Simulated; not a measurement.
**GaP: clamped-ion strain scan**

The calculation used an electronic-structure code, DFT PBE, scalar-relativistic, plane waves, PAW. Settings: plane waves to 420 eV, k-mesh 8×8×8 (Γ-centred), Gaussian smearing 0.05 eV. No spin polarisation. Energies are free energies at this smearing, counted from the undisturbed cell; pressure is positive in compression.

The undisturbed cell (relaxed at this level):

```
CELL_PARAMETERS angstrom
0.00000 2.75254 2.75254
2.75254 0.00000 2.75254
2.75254 2.75254 0.00000
ATOMIC_POSITIONS crystal
Ga 0.00000 0.00000 0.00000
P 0.75000 0.75000 0.75000
```

The cell is strained by ε times the Voigt pattern (0, 0, 0, 0, 0, 1) (xx, yy, zz, yz, xz, xy; engineering shear) with fractional coordinates fixed.

| ε | ΔE (meV/atom) |
| --- | --- |
| -0.1000 | 54.6 |
| -0.0500 | 13.5 |
| 0.0000 | 0.0 |
| 0.0125 | 0.8 |
| 0.0250 | 3.4 |
| 0.0375 | 7.6 |
| 0.0625 | 21.2 |
| 0.0750 | 30.6 |
| 0.0875 | 41.7 |

(1) Predict the stress summed along the pattern (GPa, tension positive) at each point.

Results:

(1)
```tsv
ε	stress summed along the pattern (GPa, tension positive)
-0.1000	-8.41
-0.0500	-4.16
0.0000	0.00
0.0125	1.04
0.0250	2.08
0.0375	3.12
0.0625	5.22
0.0750	6.27
0.0875	7.34
```

Time and hardware: 9 of the runs behind this (PBE single point; inputs of 2 atoms) took 2.5 to 11 s of wall time each (median 7.8 s), on one thread of Intel Xeon Platinum 8259CL (Skylake/Cascade Lake). The hosts were shared, and the program was a development build.
